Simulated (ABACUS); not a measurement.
# SnS (Cmcm) in ABACUS: reference runs

Aim: a first look at SnS with PBEsol, on the cell as given.

Everything below comes from runs of ABACUS 3.10.1. Logs are shortened: lines on timing, memory, paths and dates and some standing lists are left out, and cuts for length are marked.

### 1 The crystal as given

Symmetry: Cmcm, No. 63, orthorhombic system. The conventional cell has a = 4.148 Å, b = 11.480 Å, c = 4.177 Å, α = 90.00°, β = 90.00°, γ = 90.00°. Sn (site symmetry m2m) has 5 S at 2.63 to 2.96 Å as nearest neighbours. S (site symmetry m2m) is surrounded by 5 Sn at 2.63 to 2.96 Å.

Measurements of this composition are mostly on another form, of space group No. 62.

### 2 Single point, PBEsol

Contents of INPUT:

```
INPUT_PARAMETERS
suffix              SnS
calculation         scf
basis_type          pw
pseudo_dir          ./
symmetry            1
dft_functional      pbesol
ecutwfc             73
pseudo_rcut         7
nspin               1
nbands              24
ks_solver           dav
smearing_method     fd
smearing_sigma      0.00367493
scf_thr             1e-08
scf_nmax            100
mixing_type         broyden
mixing_beta         0.7
cal_force           1
cal_stress          1
kpar                4
```

Contents of STRU:

```
ATOMIC_SPECIES
Sn 118.7100 Sn.upf
S 32.0600 S.upf

LATTICE_CONSTANT
1.8897261246

LATTICE_VECTORS
2.0740000000 -5.7400000000 0.0000000000
2.0740000000 5.7400000000 0.0000000000
0.0000000000 0.0000000000 4.1770000000

ATOMIC_POSITIONS
Direct

Sn
0.0
2
0.1200000000 0.8800000000 0.7500000000 1 1 1
0.8800000000 0.1200000000 0.2500000000 1 1 1

S
0.0
2
0.3490000000 0.6510000000 0.7500000000 1 1 1
0.6510000000 0.3490000000 0.2500000000 1 1 1
```

Contents of KPT:

```
K_POINTS
0
Gamma
7 7 7 0 0 0
```

Potentials or basis: PseudoDojo NC SR 0.4.1 PBEsol standard, plane waves.

Run with:

```bash
OMP_NUM_THREADS=1 mpirun -np 4 abacus > log
```

running log:

```text
ABACUS v3.10.1

               Atomic-orbital Based Ab-initio Computation at UStc

 ------------------------------------------------------------------------------------

 READING GENERAL INFORMATION
                           global_out_dir = OUT.SnS/
                           global_in_card = INPUT
                               pseudo_dir = ./
                              orbital_dir =
                                    DSIZE = 4
                                    GSIZE = 1

 READING UNITCELL INFORMATION
                                    ntype = 2
                  lattice constant (Bohr) = 1.88973
              lattice constant (Angstrom) = 1

 READING ATOM TYPE 1
                               atom label = Sn
                      L=0, number of zeta = 1
                      L=1, number of zeta = 1
                      L=2, number of zeta = 1
             number of atom for this type = 2

 READING ATOM TYPE 2
                               atom label = S
                      L=0, number of zeta = 1
                      L=1, number of zeta = 1
                      L=2, number of zeta = 1
             number of atom for this type = 2

                        TOTAL ATOM NUMBER = 4
DIRECT COORDINATES
    atom                   x                   y                   z     mag                  vx                  vy                  vz
taud_Sn1            0.1200000000        0.8800000000        0.7500000000  0.0000        0.0000000000        0.0000000000        0.0000000000
taud_Sn2            0.8800000000        0.1200000000        0.2500000000  0.0000        0.0000000000        0.0000000000        0.0000000000
taud_S1            0.3490000000        0.6510000000        0.7500000000  0.0000        0.0000000000        0.0000000000        0.0000000000
taud_S2            0.6510000000        0.3490000000        0.2500000000  0.0000        0.0000000000        0.0000000000        0.0000000000

                          Volume (Bohr^3) = 671.138
                             Volume (A^3) = 99.4522

 Lattice vectors: (Cartesian coordinate: in unit of a_0)
               +2.074               -5.74                  +0
               +2.074               +5.74                  +0
                   +0                  +0              +4.177
 Reciprocal vectors: (Cartesian coordinate: in unit of 2 pi/a_0)
             +0.24108           -0.087108                  +0
             +0.24108           +0.087108                  -0
                   -0                  -0           +0.239406
 The esolver type has been set to : ksdft_pw

                PAO radial cut off (Bohr) = 7

 Read in pseudopotential file is Sn.upf
                     pseudopotential type = NC
          exchange-correlation functional = PBESOL
                 nonlocal core correction = 1
                        valence electrons = 14
                                     lmax = 2
                           number of zeta = 3
[... 7 lines left out ...]
                PAO radial cut off (Bohr) = 7

 Read in pseudopotential file is S.upf
                     pseudopotential type = NC
          exchange-correlation functional = PBESOL
                 nonlocal core correction = 1
                        valence electrons = 6
                                     lmax = 2
                           number of zeta = 2
                     number of projectors = 6
                           L of projector = 0
                           L of projector = 0
                           L of projector = 1
                           L of projector = 1
                           L of projector = 2
                           L of projector = 2
     initial pseudo atomic orbital number = 26

 SETUP THE ELECTRONS NUMBER
            electron number of element Sn = 14
      total electron number of element Sn = 28
             electron number of element S = 6
       total electron number of element S = 12
            AUTOSET number of electrons:  = 40
                           occupied bands = 20
                                   NBANDS = 24
                                   NLOCAL = 36

%%%%%%%%%%%%%%%%%%%%%%%%%%%%%%%%%%%%%%%%%%%%%%%%%%%%%%%%%%%%%%%%%%%%%%%%%%%%%%%%%%%%%%%%%%%%%%%%%%%%%%%%%%
 Warning: the number of valence electrons in pseudopotential > 4 for Sn: [Kr] 4d10 5s2 5p2
 Pseudopotentials with additional electrons can yield (more) accurate outcomes, but may be less efficient.
 If you're confident that your chosen pseudopotential is appropriate, you can safely ignore this warning.
%%%%%%%%%%%%%%%%%%%%%%%%%%%%%%%%%%%%%%%%%%%%%%%%%%%%%%%%%%%%%%%%%%%%%%%%%%%%%%%%%%%%%%%%%%%%%%%%%%%%%%%%%%

 SETUP THE PLANE WAVE BASIS
 energy cutoff for charge/potential (unit:Ry) = 292
            fft grid for charge/potential = [ 64, 64, 45 ]
                        fft grid division = [ 1, 1, 1 ]
        big fft grid for charge/potential = [ 64, 64, 45 ]
                                     nbxx = 184320
                                     nrxx = 184320

 SETUP PLANE WAVES FOR CHARGE/POTENTIAL
                    number of plane waves = 56573
                         number of sticks = 1979

 PARALLEL PW FOR CHARGE/POTENTIAL
     PROC   COLUMNS(POT)             PW
        1           1979          56573
 --------------- sum -------------------
        1           1979          56573
                            number of |g| = 7674
                                  max |g| = 26.4045
                                  min |g| = 0

----------- Double Check Mixing Parameters Begin ------------
mixing_type: broyden
mixing_beta: 0.7
mixing_gg0: 1
mixing_gg0_min: 0.1
mixing_ndim: 8
----------- Double Check Mixing Parameters End ------------

 LATTICE VECTORS: (CARTESIAN COORDINATE: IN UNIT OF A0)
               +2.074               -5.74                  +0
               +2.074               +5.74                  +0
                   +0                  +0              +4.177
                       right hand lattice = 1
                                   NORM_A = 6.1032
                                   NORM_B = 6.1032
                                   NORM_C = 4.177
                           ALPHA (DEGREE) = 90
                           BETA  (DEGREE) = 90
                           GAMMA (DEGREE) = 140.268

 The lattice vectors have been changed (STRU_SIMPLE.cif)

(for optimal symmetric configuration:)
                             BRAVAIS TYPE = 11
                     BRAVAIS LATTICE NAME = 11. Orthorhombic C (base-centered)
                                    ibrav = 11
                                    IBRAV = 11
                                  BRAVAIS = BASE CENTERED ORTHORHOMBIC CELL
                       LATTICE CONSTANT A = 4.148
                                B/A RATIO = 2.7676
                                C/A RATIO = 1.00699
Original cell was already a primitive cell.
                        ROTATION MATRICES = 8
              PURE POINT GROUP OPERATIONS = 4
                   SPACE GROUP OPERATIONS = 8
                                       C2 = 1
                                       C3 = 0
                                       C4 = 0
                                       C6 = 0
                                       S1 = 1
                                       S3 = 0
                                       S4 = 0
                                       S6 = 0
                              POINT GROUP = C_2h
                                       C2 = 3
                                       C3 = 0
                                       C4 = 0
                                       C6 = 0
                                       S1 = 3
                                       S3 = 0
                                       S4 = 0
                                       S6 = 0
               POINT GROUP IN SPACE GROUP = D_2h

 SETUP K-POINTS
                                    nspin = 1
                   Input type of k points = Monkhorst-Pack(Gamma)
                                   nkstot = 343
                       right hand lattice = 1
(for reciprocal lattice: )
                             BRAVAIS TYPE = 11
                     BRAVAIS LATTICE NAME = 11. Orthorhombic C (base-centered)
                                    ibrav = 11
                       right hand lattice = 1
(for k-lattice: )
                             BRAVAIS TYPE = 11
                     BRAVAIS LATTICE NAME = 11. Orthorhombic C (base-centered)
                                    ibrav = 11
                       right hand lattice = 1
                        ROTATION MATRICES = 8
                               nkstot_ibz = 64
K-POINTS REDUCTION ACCORDING TO SYMMETRY
     IBZ    DIRECT_X    DIRECT_Y    DIRECT_Z  WEIGHT  ibz2bz
       1  0.00000000  0.00000000  0.00000000  0.0029       0
       2  0.14285714  0.00000000  0.00000000  0.0117       1
       3  0.28571429  0.00000000  0.00000000  0.0117       2
       4  0.42857143  0.00000000  0.00000000  0.0117       3
       5  0.14285714  0.14285714  0.00000000  0.0058       8
       6  0.28571429  0.14285714  0.00000000  0.0117       9
[... 22 lines left out ...]
      29 -0.28571429  0.42857143  0.14285714  0.0233      67
      30 -0.28571429  0.28571429  0.14285714  0.0117      68
[... 34 further k points ...]

                               nkstot now = 64
[... K-POINTS DIRECT COORDINATES: 64 rows ...]

           k-point number in this process = 16
       minimum distributed K point number = 16
[... stars of the k points ...]

[... K-POINTS CARTESIAN COORDINATES: 16 rows ...]

[... K-POINTS DIRECT COORDINATES: 16 rows ...]

 SETUP PLANE WAVES FOR WAVE FUNCTIONS
     energy cutoff for wavefunc (unit:Ry) = 73
              fft grid for wave functions = [ 64, 64, 45 ]
                    number of plane waves = 8951
                         number of sticks = 573

 PARALLEL PW FOR WAVE FUNCTIONS
     PROC   COLUMNS(POT)             PW
        1            573           8951
 --------------- sum -------------------
        1            573           8951

 SETUP NONLOCAL PSEUDOPOTENTIALS IN PLANE WAVE BASIS
 Sn non-local projectors:
 projector 1 L=0
 projector 2 L=0
 projector 3 L=1
 projector 4 L=1
 projector 5 L=2
 projector 6 L=2
 S non-local projectors:
 projector 1 L=0
 projector 2 L=0
 projector 3 L=1
 projector 4 L=1
 projector 5 L=2
 projector 6 L=2
      TOTAL NUMBER OF NONLOCAL PROJECTORS = 72

 Init Non-Local PseudoPotential table :
 Init Non-Local-Pseudopotential done.

                                     npwx = 7089

 Make real space PAO into reciprocal space.
       max mesh points in Pseudopotential = 701
     dq(describe PAO in reciprocal space) = 0.01
                                    max q = 1030

 number of pseudo atomic orbitals for Sn is 3
WARNING: norm of atomic wavefunction # 2 of atomic type Sn is 0.999796, renormalized
WARNING: norm of atomic wavefunction # 3 of atomic type Sn is 0.992683, renormalized

 number of pseudo atomic orbitals for S is 2
WARNING: norm of atomic wavefunction # 1 of atomic type S is 0.999996, renormalized
WARNING: norm of atomic wavefunction # 2 of atomic type S is 0.999702, renormalized

 -------------------------------------------
[... 5 lines left out ...]

 Notice: Threshold on eigenvalues was too large.
 hsover_error=0.4 > DRHO=0.195168
 Origin diag ethr = 0.01
 New diag ethr = 0.000487921

 Density error is 0.198288505222
                          Error Threshold = 0.000487920692848
----------------------------------------------------------
     Energy           Rydberg                 eV
----------------------------------------------------------
 E_KohnSham     -358.6535748272      -4879.7322257197
 E_Harris       -360.9573360109      -4911.0765046490
 E_Fermi        0.6023477389         8.1953614264
----------------------------------------------------------
[... 63 lines left out ...]
 Density error is 4.59145909026e-09
                          Error Threshold = 4.26302835522e-10
----------------------------------------------------------
     Energy           Rydberg                 eV
----------------------------------------------------------
 E_KohnSham     -358.7188477917      -4880.6203099614
 E_KS(sigma->0) -358.7188474487      -4880.6203052947
 E_Harris       -358.7184997813      -4880.6155750381
 E_band         -15.5906631331       -212.1218542087
 E_one_elec     -114.7717299832      -1561.5494970895
 E_Hartree      80.6156304158        1096.8319215171
 E_xc           -99.6891188348       -1356.3400447527
 E_Ewald        -224.8736287034      -3059.5626803028
 E_entropy(-TS) -0.0000006860        -0.0000093335
 E_descf        0.0000000000         0.0000000000
 E_exx          0.0000000000         0.0000000000
 E_Fermi        0.6058936161         8.2436055610
----------------------------------------------------------

 charge density convergence is achieved
 final etot is -4880.62031 eV
 EFERMI = 8.243605561 eV

 STATE ENERGY(eV) AND OCCUPATIONS    NSPIN == 1
 1/16 kpoint (Cartesian) = 0.0000 0.0000 0.0000 (7075 pws)
       1       -13.3335     0.00583090
       2       -13.3320     0.00583090
       3       -13.3213     0.00583090
       4       -13.3074     0.00583090
       5       -13.3027     0.00583090
       6       -13.3019     0.00583090
[... 146 lines left out ...]
      23        9.81473    5.26206e-16
      24        10.6286    4.49131e-23

[... levels at 10 further k points ...]

------------------------------------------------------------------------------------------
 TOTAL-FORCE (eV/Angstrom)
------------------------------------------------------------------------------------------
                       Sn1         0.0000000000        -0.4519006744         0.0000000000
                       Sn2         0.0000000000         0.4519006744         0.0000000000
                        S1         0.0000000000         0.0593839229         0.0000000000
                        S2         0.0000000000        -0.0593839229         0.0000000000
------------------------------------------------------------------------------------------

----------------------------------------------------------------
 TOTAL-STRESS (KBAR)
----------------------------------------------------------------
       -47.0558698274        -0.0000000000         0.0000000000
         0.0000000000       -30.5904769747         0.0000000000
         0.0000000000         0.0000000000       -47.4878607930
----------------------------------------------------------------
 TOTAL-PRESSURE: -41.711403 KBAR

 --------------------------------------------
 !FINAL_ETOT_IS -4880.6203099614358507 eV
 --------------------------------------------
```

It took 32 s on 4 MPI ranks of AMD EPYC 7R43 (Zen 3), shared host; peak memory 0.68 GiB.

What came out:

```yaml
Free_energy: -4880.6203 eV
Pressure: -4.2 GPa
Largest_force: 0.452 eV/Å
Band_gap_on_the_k_mesh: 0.78 eV, indirect (least direct gap 0.90 eV)
```

Forces in eV/Å, atoms in the order of the input:
```
Sn   0.000 -0.452  0.000
Sn   0.000  0.452  0.000
S    0.000  0.059  0.000
S    0.000 -0.059  0.000
```

Caveat: spin-orbit coupling is left out, which moves the levels of the heavy elements; an odd mesh through Γ misses points on the zone boundary, where band edges often lie; the cell was measured hot, at 905 K.
